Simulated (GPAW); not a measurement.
SrFeO3:

```
CELL_PARAMETERS angstrom
3.82881 0.00000 0.00000
0.00000 3.82881 0.00000
0.00000 0.00000 3.82881
ATOMIC_POSITIONS crystal
Sr 0.00000 0.00000 0.00000
Fe 0.50000 0.50000 0.50000
O 0.50000 0.50000 0.00000
O 0.50000 0.00000 0.50000
O 0.00000 0.50000 0.50000
```

The cell is a database's computed one.

Program: GPAW 26.7.0. Alike in all runs: spin collinear, ferromagnetic start; cell as given; cutoff (eV) 800; smearing fermi-dirac 0.05 eV.

Question: Order these runs on this cell by their pressure, lowest first.
A. level LDA; potentials or basis PAW data sets generated in the run's folder for this functional, pw; k mesh 5 × 5 × 5; band path GXMGRX,MR; band points 60
B. level PBEsol+U; potentials or basis PAW data sets generated in the run's folder for this functional, pw; U Fe d U = 8 eV; k mesh 5 × 5 × 5
C. level r2SCAN+U; potentials or basis GPAW PAW data sets (gpaw-data 1.2.1), pw; U Fe d U = 3 eV; k mesh 5 × 5 × 5; band path GXMGRX,MR; band points 100
D. level PBEsol; potentials or basis PAW data sets generated in the run's folder for this functional, pw; k mesh 5 × 5 × 5
E. level PBEsol+U; potentials or basis PAW data sets generated in the run's folder for this functional, pw; U Fe d U = 2 eV; k mesh 6 × 6 × 6; band path GXMGRX,MR; band points 60

Answer: A (-11.8 GPa), D (-4.7 GPa), E (1.3 GPa), C (5.9 GPa), B (10.2 GPa).

Caveats: a cell with one magnetic atom can't hold antiferromagnetic order, which such compounds often take; the PAW data sets were made with another functional, which shifts forces and pressure a little (some runs).

Not every run made on this cell is shown here.

Wall-clock times with 5 atoms in the input: PBEsol single point, 39 s; PBEsol+U single point, 42 s; LDA band structure, 2.4 min; PBEsol+U band structure, 6.1 min; r2SCAN+U band structure, 8.5 min. They ran on one thread of Arm Neoverse V2 or Intel Xeon at 2.5 GHz (Skylake/Cascade Lake). Each time covers all that its run computed. The hosts were shared with other jobs.
